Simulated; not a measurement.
The elements of this relaxed trial crystal are hidden behind letters.

```
lattice vectors (Å)
   3.0599    0.0000    0.0000
   0.0000    3.0599    0.0000
   0.0000    0.0000    7.1637
fractional positions
X 0.5000 0.5000 0.7757
X 0.5000 0.5000 0.2243
Z 0.0000 0.0000 0.5000
```

These are results of DFT PBE, scalar-relativistic, plane waves, PAW, not measurements. Settings of the last relaxation (3-atom cell): 420 eV, 16×16×8 k points, Gaussian smearing of 0.10 eV, no spin polarisation.

* Space group: P4/mmm (No. 123)
* Conventional cell: a = 3.060 Å, c = 7.164 Å
* Volume per atom: 22.36 Å³
* Density: 2.89 g/cm³
* Energy over the elements: −0.11 eV/atom
* Gap on the 16×16×8 mesh of the 3-atom cell: 0 eV (a metal)

Energies are uncorrected and count from the elements' standard states at the same level.

Problem. X is a d-block element of period 4 and Z is a p-block element of period 3. Which elements are they?

Solution. X = Sc, Z = Al, so the formula is Sc2Al. Density times volume gives a mean mass of 2.89 × 22.36/1.6605 = 38.9 u per atom, and this set has 39.0 u. Among the elements that the hints allow, noble gases aside, only these give it. Sc is surrounded by 4 Al at 2.93 Å and 5 Sc at 3.06–3.21 Å; around Al lie 8 Sc at 2.93 Å and 4 Al at 3.06 Å.

A structure relaxed within its symmetry needn't be a true minimum. Another cell of Sc2Al relaxed alike, in P6_3/mmc (a Materials Project cell), lies 241 meV/atom lower, so this cell isn't the stable form at this level.

Wall-clock times, where recorded: PBE single point (2 runs, 3 atoms), 1.7 to 6.5 s each; PBE cell relaxation (3 runs, 3 to 6 atoms), 19 to 48 s each. They ran on one thread of Intel Xeon Platinum 8488C (Sapphire Rapids). Launch command: `dft run input.yaml --threads 1 --pin off --max-ram 2560MiB --backend cpu --events-out ev --progress --plain --runs-dir out`. This isn't a like-for-like benchmark. The hosts were shared with other jobs. The program was a development build.
